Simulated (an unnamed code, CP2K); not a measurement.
**Fitting the LDA energy curve of TbO2**

The structure is cubic, space group Fm-3m (No. 225). Conventional cell: a = 5.220 Å, b = 5.220 Å, c = 5.220 Å, α = 90.00°, β = 90.00°, γ = 90.00°. Tb (site symmetry m-3m) has 8 O at 2.26 Å as nearest neighbours. O (site symmetry -43m) is surrounded by 4 Tb at 2.26 Å.

The cell was scaled at fixed shape and fractions and run with CP2K, GTH_POTENTIALS Tb GTH-PADE-q19, O GTH-PADE-q6; DZVP-MOLOPT-SR-GTH, DZVP-MOLOPT-PBE-GTH basis; LDA, k mesh 9 × 9 × 9 on the cell of 3 atoms, fermi-dirac occupations of 0.05 eV, collinear spin, ferromagnetic start, no spin-orbit coupling. Energies are those that the program minimises, any entropy of the smearing included. The magnetic state is the one that the start led to, which needn't be the lowest. Plain semilocal runs treat an open f shell poorly.

```csv
V (Å³/atom),energy over the lowest row (meV/atom)
11.1419,4.74
11.3789,0.00
11.6160,3.02
11.8531,13.28
12.0901,29.86
12.3272,?
12.5642,79.38
```

Question: Fit the third-order Birch-Murnaghan form, give V0, B0 and B′, and predict the energy left open.

Answer: With y = (V0/V)^(2/3), E = E0 + (9 V0 B0/16) [(y - 1)³ B′ + (y - 1)² (6 - 4y)]. Least squares through the rows shown give V0 = 11.3999 Å³/atom, E0 = -0.08 meV, B0 = 254.9 GPa (1 eV/Å³ = 160.218 GPa) and B′ = 4.37, with a largest miss of 0.05 meV. At V = 12.3272 the form with these constants gives 52.08 meV; the run gave 52.10 meV an atom. Other set-ups at this level, from all their volumes (Å³/atom, GPa): unnamed code, all-electron LAPW, scalar-relativistic: V0 11.767, B0 205.7.

Wall times with 3 atoms in the input: LDA equation of state in the unnamed code, 70 s on 4 threads of Intel Xeon 6975P-C (Granite Rapids). Time covers all that its run computed. The hosts were shared, and the unnamed code was a development build.
